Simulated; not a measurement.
Crystal: GdTl3.

```
Tl Gd
1.0
     4.69000    0.00000    0.00000
     0.00000    4.69000    0.00000
     0.00000    0.00000    4.69000
Tl Gd
3 1
Direct
  0.50000 0.50000 0.00000
  0.50000 0.00000 0.50000
  0.00000 0.50000 0.50000
  0.00000 0.00000 0.00000
```

| Item | Value |
| --- | --- |
| Program | unnamed code |
| Task | single point |
| Functional | PBE |
| Potentials or basis | built-in PAW |
| Cutoff | 420 eV (not typed: the program's choice for these potentials) |
| k mesh | 6 × 6 × 6 |
| Occupations | fermi-dirac, width 0.05 eV |
| Spin | collinear spin, ferromagnetic start |
| Starting moments | [0.0, 0.0, 0.0, 7.0] μB |

On this cell: pressure 4.0 GPa; largest force zero by symmetry; net moment 7.08 μB per cell; site moments Tl -0.00; Gd +7.00 μB; band gap on the k mesh none (metal or under the smearing width).

The same run follows on a disturbed copy (atoms moved at random, drawn with an rms of 0.05 Å):

```
Tl Gd
1.0
     4.69000    0.00000    0.00000
     0.00000    4.69000    0.00000
     0.00000    0.00000    4.69000
Tl Gd
3 1
Cartesian
  2.3348 2.3287 -0.0385
  2.3183 0.0147 2.3764
  0.0171 2.3537 2.3271
  -0.0284 0.0198 -0.0272
```

Q: What changes?

A: The energy (extrapolated to zero smearing) moves by +3.4 meV/atom; pressure 4.1 GPa; largest force 0.269 eV/Å; net moment 7.08 μB per cell; site moments Tl -0.00; Gd +7.00 μB; band gap on the k mesh none (metal or under the smearing width).

Forces in eV/Å, atoms in the order of the input:
```
Tl   0.018  0.135  0.172
Tl   0.068 -0.075 -0.249
Tl  -0.119  0.058 -0.100
Gd   0.033 -0.118  0.178
```

Caveats: without U or exact exchange the f levels are misplaced, which can shift volumes.

Of two timed runs behind this (PBE single point; inputs of 4 atoms), the shorter took 5.3 s of wall time and the longer 44 s, on 2 threads of AMD EPYC 7B13 (Zen 3). Launch command: `dft run input.yaml --threads 2 --pin off --max-ram 5120MiB --backend cpu --events-out ev --progress --plain --runs-dir out`. The hosts were shared with other jobs. The program was a development build.
